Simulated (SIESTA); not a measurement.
The system is CdO2.

```xyz
3
Lattice="3.4762 0.0000 0.0000 -1.7381 3.0105 0.0000 0.0000 0.0000 4.1481" Properties=species:S:1:pos:R:3 pbc="T T T"
Cd    0.0000    0.0000    0.0000
O     0.0000    2.0070    1.0130
O     1.7381    1.0035    3.1350
```

The cell comes from a database or a generator and needn't be the stable form of this composition.

| Quantity | Value |
| --- | --- |
| Program | SIESTA 5.4.2 |
| Task | single point |
| Functional | PBE |
| Potentials or basis | PseudoDojo 0.4 standard (PBE files) |
| Basis | DZP (energy shift 0.003 Ry; two zetas on semicore shells) |
| Grid cutoff | 800 Ry |
| Energy shift | 0.003 Ry |
| k mesh | 9 × 9 × 7 |
| Occupations | fermi-dirac, width 0.05 eV |
| Spin | no spin polarisation |

On this cell: pressure -3.8 GPa; largest force 0.182 eV/Å; band gap on the k mesh none (metal or under the smearing width).

The same run follows on a disturbed copy (atoms moved at random, drawn with an rms of 0.05 Å):

```xyz
3
Lattice="3.4762 0.0000 0.0000 -1.7381 3.0105 0.0000 0.0000 0.0000 4.1481" Properties=species:S:1:pos:R:3 pbc="T T T"
Cd   -0.0273    0.0142   -0.0313
O     0.0303    2.0029    1.0076
O     1.7709    1.0285    3.0783
```

Question: What does the disturbed cell give?

Answer: The energy (extrapolated to zero smearing) moves by +3.4 meV/atom; pressure -4.7 GPa; largest force 0.586 eV/Å; band gap on the k mesh none (metal or under the smearing width).

Forces on the atoms (eV/Å):
```
Cd   0.585 -0.042  0.002
O   -0.289  0.015  0.087
O   -0.296  0.026 -0.088
```

Stress tensor (GPa, compression positive):
```
-3.76  0.00  0.03
 0.00 -3.81  0.07
 0.03  0.07 -6.43
```

Caveats: the basis of atomic orbitals isn't converged, which shifts pressures, moduli and gaps.

Run times: two timed runs behind this (PBE single point; inputs of 3 atoms) needed 31 s of wall time each, on one thread of Arm Neoverse V1. Launch command: `siesta CdO2.fdf > CdO2.out 2>&1`. The hosts were shared, so the times are rough.
